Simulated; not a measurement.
Crystal: EuZn2P2.

```xyz
5
Lattice="4.0642 0.0000 0.0000 -2.0321 3.5197 0.0000 0.0000 0.0000 6.9107" Properties=species:S:1:pos:R:3 pbc="T T T"
Eu    0.0000    0.0000    0.0000
Zn    0.0000    2.3465    4.3818
Zn    2.0321    1.1732    2.5289
P     0.0000    2.3465    1.8675
P     2.0321    1.1732    5.0432
```

The cell is a database's computed one.

Base run:

* Program: an electronic-structure code
* Functional: PBE
* Potentials or basis: built-in PAW
* Cutoff: 420 eV (not typed: the program's choice for these potentials)
* k mesh: 8 × 8 × 4
* Occupations: fermi-dirac, width 0.05 eV
* Spin: collinear spin, random start
* Starting moments: [-7.07, 0.0, 0.0, 0.0, 0.0] μB

Its results: band gap on the k mesh none (metal or under the smearing width); pressure 0.5 GPa; largest force 0.202 eV/Å.

Question: The run is repeated on the same cell with these changes: spin from collinear spin, random start to no spin polarisation. What comes out?

Answer: Band gap on the k mesh none (metal or under the smearing width); pressure -2.2 GPa; largest force 0.448 eV/Å.

Caveats: without U or exact exchange the f levels are misplaced, which can close gaps and shift moments and volumes; spin-orbit coupling is left out, which moves the levels of the heavy elements (some runs); a cell with one magnetic atom can't hold antiferromagnetic order, which such compounds often take (some runs).

Run times: of two timed runs behind this (PBE single point; inputs of 5 atoms), the shorter took 2.6 s of wall time and the longer 4.4 s, on 2 threads of AMD EPYC 9R45 (Zen 5). Launch command: `dft run input.yaml --threads 2 --pin off --max-ram 5632MiB --backend cpu --events-out ev --progress --plain --runs-dir out`. The hosts were shared, so the times are rough. The program was a development build.
